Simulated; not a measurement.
## Fe: density of states with PBEsol+U

Fe:

```
Fe
1.0
     2.41537    0.00000    0.00000
     1.20126    2.35867    0.00000
     0.00726   -0.00016    4.27309
Fe
2
Direct
  0.13700 0.22948 0.25000
  0.86300 0.77052 0.75000
```

This isn't the form of Fe at room conditions, which is bcc.

* Program: an electronic-structure code
* Task: density of states
* Functional: PBEsol
* Potentials or basis: all-electron LAPW, scalar-relativistic
* Cutoff: 328 eV (chosen from the basis error)
* Basis error allowed: 0.001 eV/atom
* k mesh: 12 × 11 × 6
* Occupations: fermi-dirac, width 0.05 eV
* Spin: collinear spin, ferromagnetic start
* Starting moments: [3.0, 3.0] μB
* Hubbard terms: Fe d U = 4 eV

The pressure is 8.4 GPa, the largest force is 0.242 eV/Å and the band gap on the k mesh is none (metal or under the smearing width). The net moment is 5.70 μB per cell, the absolute moment is 5.92 μB per cell and the site moments are Fe +2.90 μB.

Forces on the atoms (eV/Å):
```
Fe   0.015 -0.241  0.000
Fe  -0.015  0.241  0.000
```

Stress tensor (GPa, compression positive):
```
10.37  0.30  0.03
 0.30  0.50  0.00
 0.03  0.00 14.27
```

Levels at points of the mesh, in eV from the Fermi level:
Spin up:
| k point | band 16 | band 17 | band 18 | band 19 | band 20 | band 21 | band 22 | band 23 |
| --- | --- | --- | --- | --- | --- | --- | --- | --- |
| (0.00, 0.00, 0.00) | -3.86 | -3.23 | -3.01 | -2.63 | -0.70 | 5.28 | 17.58 | 21.78 |
| (0.00, 0.00, -0.50) | -4.12 | -3.39 | -3.39 | -2.88 | -2.88 | 13.04 | 13.04 | 19.98 |
| (-0.50, 0.00, 0.00) | -2.85 | -2.24 | -2.16 | 0.75 | 3.69 | 8.51 | 9.01 | 12.34 |
| (-0.50, 0.00, -0.50) | -2.72 | -2.04 | -2.04 | 1.89 | 1.91 | 6.78 | 6.81 | 15.29 |
Spin down:
```tsv
k point	band 9	band 10	band 11	band 12	band 13	band 14	band 15	band 16	band 17	band 18
(0.00, 0.00, 0.00)	-8.30	-4.23	-1.49	-1.18	-0.43	-0.18	2.15	2.51	2.58	3.34
(0.00, 0.00, -0.50)	-6.25	-6.25	-1.71	-1.71	-0.85	-0.85	2.28	2.28	3.12	3.12
(-0.50, 0.00, 0.00)	-2.91	-2.15	-1.20	-1.17	-0.04	1.44	1.80	2.60	2.71	3.16
(-0.50, 0.00, -0.50)	-2.25	-2.24	-1.13	-1.12	0.54	0.56	2.44	2.44	2.94	2.94
```

States per cell in windows of 1 eV (zero at the Fermi level; states under -8 eV left out):
| from (eV) | up | down |
| --- | --- | --- |
| -8.0 | 0.10 | 0.06 |
| -7.0 | 1.25 | 0.11 |
| -6.0 | 2.05 | 0.16 |
| -5.0 | 2.25 | 0.25 |
| -4.0 | 2.48 | 0.45 |
| -3.0 | 2.07 | 0.74 |
| -2.0 | 0.38 | 1.73 |
| -1.0 | 0.23 | 1.60 |
| 0.0 | 0.26 | 0.75 |
| 1.0 | 0.24 | 1.02 |
| 2.0 | 0.22 | 2.25 |
| 3.0 | 0.20 | 1.61 |
| 4.0 | 0.18 | 0.69 |
| 5.0 | 0.10 | 0.33 |
| 6.0 | 0.22 | 0.21 |
| 7.0 | 0.41 | 0.11 |

Wall time 5.5 min on 2 threads of Intel(R) Xeon(R) 6975P-C (Granite Rapids), on a shared host, peak memory 2.5 GiB.

Caveat: the magnetic state may not be the lowest; U is the effective U less J, on atomic orbitals that reach past the spheres; the U is typed as a test and isn't derived for this compound. The state reached can hang on the start; a lower one may exist.
